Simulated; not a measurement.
## NaLuS2: input and output

Input file of the program:

```yaml
crystal:
  lattice:
    - [1.93137335, 1.11508205, 6.52711084]
    - [-1.93137335, 1.11508205, 6.52711084]
    - [0.0, -2.23015417, 6.52711084]
  atoms:
    - { symbol: Lu, position: [0.0, 0.0, 0.0] }
    - { symbol: S, position: [0.25716, 0.25716, 0.25716] }
    - { symbol: S, position: [0.74284, 0.74284, 0.74284] }
    - { symbol: Na, position: [0.5, 0.5, 0.5] }
  symmetry: { tolerance: 0.0003 }
kpoints:
  mp_grid: { grid: [8, 8, 8], shift: [0, 0, 0] }
  band_path:
    path:
      - [0.0, 0.0, 0.0]
      - [0.5, 0.5, 0.5]
      - [0.81387624, 0.18612376, 0.5]
      - [0.5, -0.18612376, 0.18612376]
      - [0.5, 0.0, 0.0]
      - [0.0, 0.0, 0.0]
      - [0.34306188, -0.34306188, 0.0]
      - [0.65693812, 0.0, 0.34306188]
      - [0.5, 0.0, 0.5]
      - [0.0, 0.0, 0.0]
    npoints: 15
magnetization:
  spin_polarized: false
scf:
  occupations: { method: fermi_dirac }
  lower_state_search: "off"
  max_iter: 200
hamiltonian:
  pseudopotentials: { kind: paw }
  xc: r2scan
basis:
  ecutwfc: 500
  fft_grid_basis: typed
output:
  forces: true
  stress: true
  eigenvalues: true
  bader: true
  populations: true
  elf: true
  write_potential: true
  volumetric_format: npy
  dos:
    e_range: [-12, 8]
    de: 0.05
    projected: { site_lists: { Lu: [Lu], Na: [Na], S: [S] } }
checkpoint:
  read: saved_state
```

Launched with:

```sh
dft run input.yaml --threads 1 --pin off --max-ram 2560MiB --backend cpu --events-out ev --progress --plain --runs-dir out
```

The saved state is an earlier solution for the same cell, perhaps on another mesh. 

Excerpt of what it printed:

```
Warning: crystal.lattice misses the space group found at crystal.symmetry.tolerance 3.0e-4 in a digit that the deck types, which is why this is a warning: making the lattice exact moves one of its numbers by a whole unit of that number's last typed decimal, or more. The operation that it misses by the most changes a squared length by the fraction 9.23e-7.
Lu: projections on atomic orbitals take those of the free atom [Kr 4d10] 4f14 5s2 5p6 5d1 6s2, of charge +0.00 (hamiltonian.pseudopotentials.projection_atoms); the dataset's partial waves leave at most 5.1e-5 of an orbital's norm unspanned inside its sphere
Pseudopotentials: kind: paw
Pseudopotential: Lu, paw, valence charge 25, recommended cutoff 500 eV (meta_gga), Lu.paw
Pseudopotential: S, paw, valence charge 6, recommended cutoff 500 eV (meta_gga), S.paw
Pseudopotential: Na, paw, valence charge 9, recommended cutoff 500 eV (meta_gga), Na.paw
Functional definition: r2SCAN
  exchange = r2scan_x(k0 = k0, k1 = k1, a1 = a1)
  correlation = r2scan_c
Crystal: 4 atoms, lattice volume = 84.342 Å³
Basis set: ecut = 500 eV, 2129 PW (Γ), exchange–correlation on 216×216×216 points (64 copies of the dense FFT grid, shifted against one another)
Bands: 28, of which v1, the nominal top of the filled ones, is band 23 counted from 1 (22 counted from 0)
Symmetry: 12 space group operations
Space group: R-3m (ITA 166), of the structure as read, at distance tolerance 1.3e-3 Å
k-points: 65 of 512
Initial density: read from a saved state, or passed on in memory by an earlier SCF of this step, an earlier step, the calling program or the single point that the run made first
Functional: x = r2scan, c = r2scan; τ floored in thin density (d = 2e-4 eV/Å³)
SCF iter   1: F=-18052.3827 eV  Δρ=9.15e-4  dr2=2.99e-4  dr2_τ=3.30e-4
SCF iter   2: F=-18052.3829 eV  Δρ=4.93e-4  dr2=9.09e-5  dr2_τ=4.11e-5
SCF iter   3: F=-18052.3827 eV  Δρ=1.69e-4  dr2=2.20e-5  dr2_τ=2.32e-6
SCF iter   4: F=-18052.3828 eV  Δρ=6.44e-5  dr2=2.95e-6  dr2_τ=4.22e-7
SCF iter   5: F=-18052.3828 eV  Δρ=2.70e-5  dr2=2.74e-7  dr2_τ=1.33e-7
SCF iter   6: F=-18052.3828 eV  Δρ=3.67e-6  dr2=1.14e-8  dr2_τ=7.48e-10
Free energy (F): -18052.3828 eV
Harris-Foulkes:  -18052.3828 eV  (|F-HF|=1.08e-8)
Internal energy: -18052.3828 eV  (E = F + TS)
E sigma→0 (E₀):  -18052.3828 eV
Entropy (-TS):    0.0000 eV (-0.000 meV/atom)
Fermi energy:    8.5722 eV
--- Per-component energies (eV) ---
  E_band       = -303.4626
  E_kinetic    = 756.8256
  E_local      = -9582.7955  (includes V_loc(G=0)·N_el)
  E_nonlocal   = 741.8435
  E_hartree    = 3995.4152
  E_xc         = -438.2024
  E_vxc        = -540.6226  (∫ρ·V_xc dr)
  E_paw        = -8869.8613  (= ΣΔE_a)
  E_vpaw       = 300.8606  (= ΣTr[D̂ρ^β])
  E_aug_tail   = 0.0000  (compensation charges beyond the density's cutoff)
  E_vtau       = 29.5963  (kinetic-family band-sum trace: ∫τ·v_τ [+ j·A + Jᵃ·Aᵃ] dr)
  E_ewald      = -4656.0397
  E_core_change = 0.4317  (= ΣΔE_core)
  E_smearing   =  0.0000  (= −TS)
--- Forces (eV/Å), atoms counted from 1 ---
  atom   1  Lu     0.0000     0.0000     0.0000
  atom   2  S      0.0000     0.0000     0.1061
  atom   3  S      0.0000     0.0000    -0.1061
  atom   4  Na     0.0000     0.0000     0.0000
--- Stress (GPa, compression-positive) ---
        1.0549       0.0000       0.0000
        0.0000       1.0549       0.0000
        0.0000       0.0000       0.9809
  P = ⅓ Tr σ = 1.0302 GPa (10.302 kbar)
--- Löwdin populations: 4 sites ---
  site symbol       q [e]
     0     Lu     24.3653
     1      S      6.6127
     2      S      6.6127
     3     Na      8.3057
  spilling = 0.0023 (of n_electrons = 46.0000)
--- Bader charges: 4 sites ---
  site symbol  charge [e]  shift [e]
     0     Lu      1.9887     0.0003
     1      S     -1.4254     0.0003
     2      S     -1.4254     0.0003
     3     Na      0.8621     0.0003
```

Origin: a database entry at a rescaled volume.

Run time, from a saved density: 65 s on 1 thread of AMD EPYC 7R43 64-Core Processor (Zen 3), with other jobs on the host, peak memory 1.3 GiB.
